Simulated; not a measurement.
Runs of the program on MnPt. The structure is tetragonal, space group P4/mmm (No. 123). The conventional cell has a = 2.830 Å, b = 2.830 Å, c = 3.660 Å, α = 90.00°, β = 90.00°, γ = 90.00°. Pt (site symmetry 4/mmm) has 8 Mn at 2.71 Å and 4 Pt at 2.83 Å as nearest neighbours. Mn (site symmetry 4/mmm) has 8 Pt at 2.71 Å and 4 Mn at 2.83 Å as nearest neighbours.

```tsv
task	level	potentials or basis	spin	U	cell	k mesh	cutoff (eV)	smearing	gap on the mesh (eV)	pressure (GPa)	moment (μB)	relaxed volume (Å³/atom)
band structure	LDA	all-electron LAPW, relativistic spinors	non-collinear, ferromagnetic start, SOC	-	as given	7 × 7 × 5	266	fermi-dirac 0.05 eV	-	-12.1	(a)	-
single point	PBE	all-electron LAPW, scalar-relativistic	collinear, ferromagnetic start	-	as given	9 × 9 × 7	266	gaussian 0.019 eV	none	4.4	4.16	-
relaxation of cell and atoms	revPBE+D4	all-electron LAPW, scalar-relativistic	collinear, ferromagnetic start	-	relaxed	9 × 9 × 7	-	fermi-dirac 0.05 eV	-	0.0	(b)	14.73
relaxation of cell and atoms	PBE+D4	all-electron LAPW, scalar-relativistic	collinear, ferromagnetic start	-	relaxed	9 × 9 × 7	-	fermi-dirac 0.05 eV	-	0.0	4.41	14.73
relaxation of cell and atoms	BLYP	all-electron LAPW, scalar-relativistic	collinear, ferromagnetic start	-	relaxed	9 × 9 × 7	-	fermi-dirac 0.05 eV	-	0.0	4.47	16.00
density of states	PBEsol+U	all-electron LAPW, scalar-relativistic	collinear, ferromagnetic start	Mn d U = 6.2 eV, Pt d U = 4.5 eV	as given	9 × 9 × 7	266	tetrahedron	none	(c)	4.82	-
```

Alike in all rows: basis error allowed 0.001 eV/atom.

**Question.** Estimate the missing entries.

**Answer.** (a) 3.96; (b) 4.43; (c) 17.6.

Caveats: the magnetic state may not be the lowest (some runs); the k mesh is thin for a metal, which can move the energy by tens of meV per atom (some runs); the program warned that the printed levels may be off, so bands, gaps and densities of states are rough (some runs); U is the effective U less J, on atomic orbitals that reach past the spheres (some runs); the U is typed as a test and isn't derived for this compound (some runs); the density of states is complete only up to the lowest level of the last band computed (some runs); with tetrahedron occupations forces and stress needn't match the slope of the energy (some runs).

A k mesh can miss the band edges, and rows without SOC leave out spin-orbit coupling on Pt.

A gap of «none» marks a metal or a gap under the smearing width.

Time and hardware: 6 timed runs behind this (inputs of 2 atoms) took 26 s to 2.1 min of wall time each (median 1.9 min), on 2 threads of Arm Neoverse V2. For example: PBE single point, 26 s; revPBE+D4 cell relaxation, 1.9 min; BLYP cell relaxation, 1.9 min; LDA band structure with spin-orbit coupling, 2.1 min; PBE+D4 cell relaxation, 2.1 min. Launch command: `dft run input.yaml --threads 2 --pin off --max-ram 6144MiB --backend cpu --events-out ev --progress --plain --runs-dir out`. The times give a sense of scale, and aren't a controlled comparison. The hosts were shared, so the times are rough. The program was a development build.
